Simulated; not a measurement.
Runs of the program on SrMn2P2. Symmetry: P-3m1, No. 164, trigonal system. Conventional cell: a = 3.852 Å, b = 3.852 Å, c = 7.126 Å, α = 90.00°, β = 90.00°, γ = 120.00°. Around Sr (site symmetry -3m) lie 6 P at 3.06 Å. Around Mn (site symmetry 3m) lie 4 P at 2.27 to 2.32 Å. Around P (site symmetry 3m) lie 4 Mn at 2.27 to 2.32 Å. The cell is a database's computed one.

```tsv
task	level	potentials or basis	cell	k mesh	cutoff (eV)	points for each segment of the path	gap on the mesh (eV)	pressure (GPa)	moment (μB)	relaxed volume (Å³/atom)	largest force (eV/Å)
relaxation of cell and atoms	PBEsol	built-in PAW	relaxed	8 × 8 × 4	420	-	none	0.0	3.52	17.33	-
relaxation of cell and atoms	rPW86-PBE	built-in PAW	relaxed	8 × 8 × 4	420	-	-	0.0	(b)	18.96	-
band structure	BLYP	built-in PAW	as given	8 × 8 × 4	420	14	none	4.1	4.07	-	0.19
single point	PBE	built-in PAW	as given	14 × 14 × 7	420	-	none	(a)	4.18	-	(c)
```

Alike in all rows: spin collinear, ferromagnetic start; smearing fermi-dirac 0.05 eV.

Task: Estimate the missing entries.

Result: (a) -0.4; (b) 4.32; (c) 0.05.

Caveats: only a ferromagnetic start was run, and an antiferromagnetic order may lie lower in energy; the PAW data sets come from PBE, with cores solved anew for the run's functional, which leaves a small shift of forces and pressure (some runs); the plane-wave basis is chosen anew once the cell has moved, so the energies of steps on either side of that aren't comparable (some runs).

A k mesh can miss the band edges, and the runs leave out spin-orbit coupling on Sr.

A gap of «none» marks a metal or a gap under the smearing width.

Wall time of the runs with 5 atoms in the input: BLYP band structure, 22 s; rPW86-PBE cell relaxation, 38 s; PBE single point, 44 s; PBEsol cell relaxation, 48 s. They ran on 2 threads of Arm Neoverse V2. Launch command: `dft run input.yaml --threads 2 --pin off --max-ram 5120MiB --backend cpu --events-out ev --progress --plain --runs-dir out`. This isn't a like-for-like benchmark. The hosts were shared, so the times are rough. The program was a development build.
